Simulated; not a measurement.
# Where the states of MnV lie

```cif
data_structure
_symmetry_space_group_name_H-M 'P 1'
_symmetry_Int_Tables_number 1
_cell_length_a 2.8558
_cell_length_b 2.8558
_cell_length_c 2.8558
_cell_angle_alpha 90.000
_cell_angle_beta 90.000
_cell_angle_gamma 90.000
_cell_volume 23.29
loop_
_atom_site_label
_atom_site_type_symbol
_atom_site_fract_x
_atom_site_fract_y
_atom_site_fract_z
_atom_site_occupancy
Mn1 Mn 0.00000 0.00000 0.00000 1
V1 V 0.50000 0.50000 0.50000 1
```

The runs use the primitive cell with vectors (2.856, 0.000, 0.000), (0.000, 2.856, 0.000), (0.000, 0.000, 2.856) Å, to which the k mesh refers.

Structure from Materials Project entry mp-316 (possibly hypothetical), not relaxed further.

Spin polarisation is left out, and whether a magnetic state lies lower isn't shown here.

Computed with an electronic-structure code, DFT, r2SCAN, all-electron LAPW, scalar-relativistic.

Sampling and basis: a Γ-centred 14×14×14 k mesh, Fermi–Dirac smearing of 0.08 eV, basis error target 0.5 meV/atom, no spin polarisation.

(1) Where is the centre of the filled Mn 3d states between -14 eV and the top of the filled states?

(2) Tabulate the density of states.

## Answers

(1) -2.16 eV from the Fermi level.

(2) States per eV and cell, averaged over 0.6 eV, from -8.4 to -0.2 eV, with energies (bin centres) from the Fermi level; empty bins are left out. The partial columns, the largest 4 alone, are projections on Löwdin-orthogonalised atomic shells (those that the program's projection atoms carry: the occupied ones and, for some elements, an empty d or f shell; other empty shells have no column), summed over atoms of an element. Weights on diffuse s and p shells depend on that basis and aren't pure angular character.
| E (eV) | total | Mn 3d | V 3d | V 4s | Mn 4s |
| --- | --- | --- | --- | --- | --- |
| -8.2 | 0.02 | 0.00 | 0.00 | 0.01 | 0.01 |
| -7.6 | 0.10 | 0.00 | 0.00 | 0.05 | 0.04 |
| -7.0 | 0.15 | 0.00 | 0.00 | 0.07 | 0.06 |
| -6.4 | 0.21 | 0.00 | 0.01 | 0.09 | 0.09 |
| -5.8 | 0.28 | 0.01 | 0.02 | 0.12 | 0.12 |
| -5.2 | 0.41 | 0.04 | 0.05 | 0.15 | 0.15 |
| -4.6 | 1.00 | 0.22 | 0.29 | 0.18 | 0.28 |
| -4.0 | 1.82 | 0.69 | 0.67 | 0.21 | 0.22 |
| -3.4 | 2.62 | 1.21 | 1.03 | 0.19 | 0.14 |
| -2.8 | 1.66 | 0.94 | 0.64 | 0.02 | 0.02 |
| -2.2 | 4.01 | 2.34 | 1.51 | 0.02 | 0.03 |
| -1.6 | 3.95 | 2.21 | 1.34 | 0.12 | 0.11 |
| -1.0 | 2.57 | 1.52 | 0.73 | 0.11 | 0.07 |
| -0.4 | 1.13 | 0.74 | 0.22 | 0.04 | 0.03 |

Cost: the run behind this (2 atoms in its input) took 69 s of wall time on one thread (processor not recorded). The program was a development build.
